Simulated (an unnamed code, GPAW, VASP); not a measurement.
## SiC: programs and potentials compared

```xyz
2
Lattice="0.0000 2.1790 2.1790 2.1790 0.0000 2.1790 2.1790 2.1790 0.0000" Properties=species:S:1:pos:R:3 pbc="T T T"
Si    0.0000    0.0000    0.0000
C     3.2685    3.2685    3.2685
```

Alike in all runs: task single point; functional PBE; k mesh 10 × 10 × 10; occupations gaussian, width 0.012 eV; no spin polarisation; no spin-orbit coupling. Pressure is positive in compression and, in plane waves, holds the error of the finite cutoff.

```
                        program and potentials  plane-wave cutoff (eV)  notes  band gap (eV)  pressure (GPa)
             VASP, PBE PAW files C, Si, 520 eV                     520      -           1.36            3.22
unnamed code, all-electron LAPW, scalar-relativistic                       -      -           1.36            3.28
    GPAW, GPAW PAW data sets (gpaw-data 1.2.1)                     800      -           1.35            4.51
```

The band gap spans 1.35 (GPAW, GPAW PAW data sets (gpaw-data 1.2.1)) to 1.36 eV (unnamed code, all-electron LAPW, scalar-relativistic), with all-electron results at 1.36. The pressure spans 3.22 (VASP, PBE PAW files C, Si, 520 eV) to 4.51 GPa (GPAW, GPAW PAW data sets (gpaw-data 1.2.1)), with all-electron results at 3.28. The gap is indirect and read on the mesh alone.

Differences between rows come from potentials, basis sets and numerical settings, since the functional is the same but for its coding. Runs on potential files found faulty are left out.

Run times:

|  | VASP | unnamed code | GPAW |
| --- | --- | --- | --- |
| wall time | - | 13 s | - |
| run on | 1 core | 1 thread | 1 thread |
| processor | Intel Xeon Platinum 8259CL (Skylake/Cascade Lake) | Intel Xeon at 2.5 GHz (Skylake/Cascade Lake) | Arm Neoverse V1 |
| launch command | `mpirun -np 1 vasp_std > vasp.out` | `dft run input.yaml --threads 1 --pin off --max-ram 3072MiB --backend cpu --events-out ev --progress --plain --runs-dir out` | `OMP_NUM_THREADS=1 python run.py` |

Each time is that of a single run on a host shared with other jobs, which can slow it. A time includes anything else that the run computed. The unnamed code was a development build.
